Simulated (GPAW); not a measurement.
Runs of GPAW 26.7.0 on CdSe (Cadmoselite). Symmetry: P6_3mc, No. 186, hexagonal system. The conventional cell has a = 4.300 Å, b = 4.300 Å, c = 7.020 Å, α = 90.00°, β = 90.00°, γ = 120.00°. Around Cd (site symmetry 3m) lie 4 Se at 2.61 to 2.70 Å. Se (site symmetry 3m) has 4 Cd at 2.61 to 2.70 Å as nearest neighbours. 

```csv
task,level,potentials or basis,spin,cell,k mesh,cutoff (eV),smearing,eigensolver,maxiter,optimizer,fmax,max steps,gap on the mesh (eV),pressure (GPa),largest force (eV/Å)
relaxation of cell and atoms,revTPSS,"GPAW PAW data sets (gpaw-data 1.2.1), pw",off,relaxed to -2 GPa,5 × 5 × 3,600,fermi-dirac 0.05 eV,davidson,150,BFGS,0.05 eV/Å,40,(b),-2.1,0.01
dielectric tensor,PBE,"GPAW PAW data sets (gpaw-data 1.2.1), pw",off,as given,6 × 6 × 3,450,fermi-dirac 0.001 eV,-,150,-,-,-,0.70,-,-
band structure,SCAN,"GPAW PAW data sets (gpaw-data 1.2.1), pw","SOC, no magnetisation",as given,5 × 5 × 3,600,fermi-dirac 0.05 eV,-,150,-,-,-,0.95,(a),0.28
relaxation of cell and atoms,WC,"PAW data sets generated in the run's folder for this functional, pw",off,relaxed,5 × 5 × 3,600,fermi-dirac 0.05 eV,-,150,BFGS,0.01 eV/Å,100,0.51,0.0,0.01
single point,PBE,"GPAW PAW data sets (gpaw-data 1.2.1), pw",off,as given,6 × 6 × 3,450,fermi-dirac 0.05 eV,-,120,-,-,-,0.70,2.0,0.28
```

Question: Estimate the missing entries.

Answer: (a) 1.0; (b) 0.74.

Caveats: the real-space grid changes only in steps as the cell moves (some runs); the PAW data sets were made with another functional, which shifts forces and pressure a little (some runs); the dielectric constant isn't converged in the k mesh (some runs); the gap is small at this level, which inflates the dielectric constant (some runs); the long-wavelength limit can be off by several per cent where d states take part (some runs); spin-orbit coupling was added after a scalar SCF, so levels and gaps hold it while energy, forces, pressure and moments don't (some runs); this program's spin-orbit splittings come out too wide for heavy elements (some runs).

A k mesh can miss the band edges, and rows without SOC leave out spin-orbit coupling on Cd, Se.

Cost: 5 timed runs behind this (inputs of 4 atoms) took 16 s to 14 min of wall time each (median 3.5 min), on one thread of various Intel Xeon processors. Among them: PBE single point, 16 s; WC cell relaxation, 2.9 min; SCAN band structure, 3.5 min; revTPSS cell relaxation, 12 min. Each time covers all that its run computed. The hosts were shared, so the times are rough.
